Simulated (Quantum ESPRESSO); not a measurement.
Input of a Quantum ESPRESSO 7.5 run:

Contents of pw.in:

```
&CONTROL
  calculation = 'scf'
  prefix = 'pwscf'
  outdir = './tmp'
  pseudo_dir = './pseudo'
  tprnfor = .true.
  tstress = .true.
  disk_io = 'nowf'
/
&SYSTEM
  ibrav = 0
  nat = 4
  ntyp = 2
  ecutwfc = 55
  ecutrho = 440
  nbnd = 48
  occupations = 'smearing'
  smearing = 'fd'
  degauss = 0.00367493
/
&ELECTRONS
  conv_thr = 8d-10
  electron_maxstep = 120
  mixing_beta = 0.5
/
ATOMIC_SPECIES
Zn    65.3800 Zn_pbe_v1.uspp.F.UPF
Ti    47.8670 ti_pbe_v1.4.uspp.F.UPF
CELL_PARAMETERS angstrom
   3.8808332200    0.0000000000    0.0000000000
   0.0000000000    3.8808332200    0.0000000000
   0.0000000000    0.0000000000    3.8808332200
ATOMIC_POSITIONS crystal
Zn     0.5000000000    0.0000000000    0.5000000000
Zn     0.5000000000    0.5000000000    0.0000000000
Zn     0.0000000000    0.5000000000    0.5000000000
Ti     0.0000000000    0.0000000000    0.0000000000
K_POINTS automatic
7 7 7 0 0 0
```

Potentials or basis: SSSP 1.3 efficiency PBE.

Launch:

```console
$ OMP_NUM_THREADS=1 pw.x -in pw.in > pw.out
```

What does it give for the band gap on the k mesh?

None (metal or under the smearing width).

What does it give for the pressure?

3.3 GPa.

Timing: the PBE single point behind this (4 atoms in its input) took 78 s (wall time) on one thread of Arm Neoverse V2. The host was shared, so the time is rough.
